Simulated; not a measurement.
Does Ca2SnO4 in Pbam form from CaO and SnO2?

Plane-wave DFT with scalar-relativistic PAW potentials, cutoff 420 eV, Γ-centred meshes chosen by cell and gap, Gaussian smearing with energies taken to zero width. Every cell was relaxed (cell and atoms) in a run of its own, within the symmetry of its start. Functional: PBEsol.

The ternary relaxed to Pbam, 14 atoms in the computed cell, a = 5.729 Å, b = 9.666 Å, c = 3.264 Å; sites (symmetry × multiplicity) Ca ..m × 4, Sn ..2/m × 2, O ..m × 4 + ..m × 4.

Total energies hold large constants for each element; a whole number of eV per atom of each element is taken off below, which cancels in a balanced reaction.

| compound | lowest structure computed | structures tried | V (Å³/atom) | gap on mesh (eV) | E (eV per formula unit, common shift removed) |
| --- | --- | --- | --- | --- | --- |
| Ca2SnO4 | Pbam | 1 | 12.91 | 2.88 | -18.4128 |
| CaO | Fm-3m | 1 | 13.54 | 3.54 | -6.1049 |
| SnO2 | P4_2/mnm | 2 | 12.17 | 0.92 | -5.5338 |

Q: Balance the reaction and work out its energy at 0 K.

A: The balance is 2 CaO + SnO2 → Ca2SnO4. ΔE = -0.669 eV per formula unit, -96 meV/atom, and the volume changes by -0.3 %. The ternary lies below these binaries, so it can form from them; whether it is stable also hangs on other ternaries and on other oxidation states, which this balance leaves out. Against the elements it is bound by 2.58 eV/atom, 27 times the size of this reaction energy: most of the binding is already in the binaries, and stability is decided by the small rest. A lower form of a binary that wasn't tried would raise the value, and a lower form of the ternary would lower it.

Time and hardware: 6 timed runs behind this took 0.71 to 95 s of wall time each (median 15 s), on 1 to 4 threads of various Arm Neoverse and Intel Xeon processors (where recorded). Launch command of the longest: `dft run input.yaml --threads 4 --pin off --max-ram 12288MiB --backend cpu --events-out ev --progress --plain --runs-dir out`. Some hosts were shared, and the program was a development build.
